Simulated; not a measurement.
Single run: Na$_{3}$P

The input file (plane waves):

```yaml
crystal:
  lattice:
    - [4.95948536, 0.0, 0.0]
    - [-2.47974268, 4.29504379, 0.0]
    - [0.0, 0.0, 8.76076159]
  atoms:
    - { symbol: P, position: [0.3333, 0.6667, 0.25] }
    - { symbol: P, position: [0.6666, 0.3333, 0.75] }
    - { symbol: Na, position: [0.0, 0.0, 0.25] }
    - { symbol: Na, position: [0.0, 0.0, 0.75] }
    - { symbol: Na, position: [0.3333, 0.6667, 0.583] }
    - { symbol: Na, position: [0.6666, 0.3333, 0.083] }
    - { symbol: Na, position: [0.3333, 0.6667, 0.917] }
    - { symbol: Na, position: [0.6667, 0.3334, 0.417] }
  symmetry: { tolerance: 0.0003 }
kpoints:
  mp_grid: { grid: [4, 4, 2], shift: [0, 0, 0] }
magnetization:
  spin_polarized: false
scf:
  occupations: { method: fermi_dirac }
  eigensolver: { kind: davidson }
hamiltonian:
  pseudopotentials: { kind: paw }
  xc: r2scan
basis:
  ecutwfc: 500
  precision: f64
output:
  forces: true
  stress: true
  eigenvalues: true
```

Launch command:

```bash
dft run input.yaml --threads 1 --pin off --max-ram 2560MiB --backend cpu --events-out ev --progress --plain --runs-dir out
```

Origin of the cell: a database entry, scaled a little.

The smearing width isn't typed, so it takes its default of 0.1 eV.

Output (shortened):

```
Warning: the atoms were moved onto the symmetric positions of the space group found under crystal.symmetry.tolerance 3.0e-4 (fractional; no operation is sought that the atoms, as they stand i […]
Pseudopotentials: kind: paw
Pseudopotential: P, paw, valence charge 5, recommended cutoff 500 eV (meta_gga), P.paw
Pseudopotential: Na, paw, valence charge 9, recommended cutoff 500 eV (meta_gga), Na.paw
Functional definition: r2SCAN
  exchange = r2scan_x(k0 = k0, k1 = k1, a1 = a1)
  correlation = r2scan_c
Crystal: 8 atoms, lattice volume = 186.615 Å³
Basis set: ecut = 500 eV, 4753 PW (Γ), exchange–correlation on 160×160×256 points (64 copies of the dense FFT grid, shifted against one another)
Bands: 40, of which v1, the nominal top of the filled ones, is band 32 counted from 1 (31 counted from 0)
Symmetry: 24 space group operations
[… 8 lines left out …]
Initial density: superposition of atomic densities (neutral atoms: chi_scale 0, normalization atom), corrected by the library's trained network
Functional: x = r2scan, c = r2scan; τ floored in thin density (d = 2e-4 eV/Å³)
SCF iter   1: F=—  HF=-10453.714646 eV  Δρ=7.55e-3  dr2=6.99e-2  dr2_τ=6.14e-3
SCF iter   2: F=—  HF=-10453.736237 eV  Δρ=2.75e-3  dr2=1.66e-2  dr2_τ=1.45e-3
SCF iter   3: F=—  HF=-10453.735762 eV  Δρ=8.28e-4  dr2=1.70e-3  dr2_τ=5.67e-5
SCF iter   4: F=—  HF=-10453.736029 eV  Δρ=1.37e-4  dr2=8.61e-5  dr2_τ=4.91e-6
SCF iter   5: F=—  HF=-10453.736038 eV  Δρ=4.18e-5  dr2=4.33e-6  dr2_τ=1.59e-7
SCF iter   6: F=—  HF=-10453.736041 eV  Δρ=8.27e-6  dr2=1.40e-7  dr2_τ=5.47e-9
SCF iter   7: F=-10453.736041 eV  HF=-10453.736041 eV  Δρ=2.65e-6  dr2=1.46e-8  dr2_τ=2.42e-10
SCF 1 converged in 7 iterations: F = -10453.736041 eV  dr2 = 1.46e-8
SCF converged after 7 iterations
Free energy (F): -10453.736041 eV
Harris-Foulkes:  -10453.736041 eV  (|F-HF|=1.62e-9)
Internal energy: -10453.734201 eV  (E = F + TS)
E sigma→0 (E₀):  -10453.735121 eV
Entropy (-TS):   -0.001840 eV (-0.230 meV/atom)
Fermi energy:    3.688864 eV
--- Per-component energies (eV) ---
  E_band       = -1378.562987
  E_kinetic    = 863.114815
  E_local      = -8154.814396  (includes V_loc(G=0)·N_el)
  E_nonlocal   = 762.180708
  E_hartree    = 2954.203353
  E_xc         = -337.029009
  E_vxc        = -459.962837  (∫ρ·V_xc dr)
  E_paw        = -2757.461566  (= ΣΔE_a)
  E_vpaw       = -332.101944  (= ΣTr[D̂ρ^β])
  E_aug_tail   = -0.000004  (compensation charges beyond the density's cutoff)
  E_vtau       = 34.618992  (kinetic-family band-sum trace: ∫τ·v_τ [+ j·A + Jᵃ·Aᵃ] dr)
  E_ewald      = -3783.588812
  E_core_change = -0.339288  (= ΣΔE_core)
  E_smearing   = -0.001840  (= −TS)
  Σ components = -10453.736041   (vs F -10453.736041, Δ=0.00e0)
--- Forces (eV/Å), atoms counted from 1 ---
  atom   1  P      0.000000    -0.000000    -0.000000
  atom   2  P      0.000000     0.000000     0.000000
  atom   3  Na    -0.000000    -0.000000    -0.000000
  atom   4  Na    -0.000000     0.000000     0.000000
  atom   5  Na     0.000000    -0.000000    -0.095526
  atom   6  Na    -0.000000     0.000000    -0.095526
  atom   7  Na     0.000000    -0.000000     0.095526
  atom   8  Na     0.000000     0.000000     0.095526
  max |Σ_I F_I| component: 3.47e-18 eV/Å
--- Stress (GPa, compression-positive) ---
       -0.523738      -0.000000      -0.000000
        0.000000      -0.523738      -0.000000
       -0.000000      -0.000000       0.039422
  P = ⅓ Tr σ = -0.3360 GPa (-3.360 kbar)
```

The run took 5.7 s on 1 thread of Intel(R) Xeon(R) 6975P-C (Granite Rapids), on a shared host, peak memory 0.97 GiB, from the program's own first density.
